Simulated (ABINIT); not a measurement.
The system is CsBr.

```
CELL_PARAMETERS angstrom
4.32562 0.00000 0.00000
0.00000 4.32562 0.00000
0.00000 0.00000 4.32562
ATOMIC_POSITIONS crystal
Cs 0.00000 0.00000 0.00000
Br 0.50000 0.50000 0.50000
```

The cell comes from a database or a generator and needn't be the stable form of this composition.

| Quantity | Value |
| --- | --- |
| Program | ABINIT 10.8.3 (patched build) |
| Task | relaxation of cell and atoms |
| Functional | PBE |
| Potentials or basis | JTH PAW PBE v2.0 |
| Cutoff | 544 eV |
| k mesh | 4 × 4 × 4 |
| Occupations | fermi-dirac, width 0.05 eV |
| Spin | no spin polarisation |

At the start: pressure 0.7 GPa; volume 40.47 Å³/atom.

Task: Where does the relaxation end?

Result: Over 3 steps the energy falls by 4.4 meV/atom and the volume is 42.47 Å³/atom (+4.9 %); space group Pm-3m (No. 221, to 0.05 Å).

The path:
```tsv
step	energy change (eV)	largest force (eV/Å)	pressure (GPa)	volume (Å³)
1	0.0000	0.0000	0.67	80.94
2	-0.0010	0.0000	0.64	81.10
3	-0.0089	0.0000	0.01	84.94
```

Final structure:
```
Cs Br
1.0
     4.39580    0.00000    0.00000
     0.00000    4.39580    0.00000
     0.00000    0.00000    4.39580
Cs Br
1 1
Direct
  0.00000 0.00000 0.00000
  0.50000 0.50000 0.50000
```

The PBE cell relaxation behind this (2 atoms in its input) needed 25 s on one thread of Arm Neoverse V1. The command was `abinit run.abi > log 2>&1`. The host was shared with other jobs.
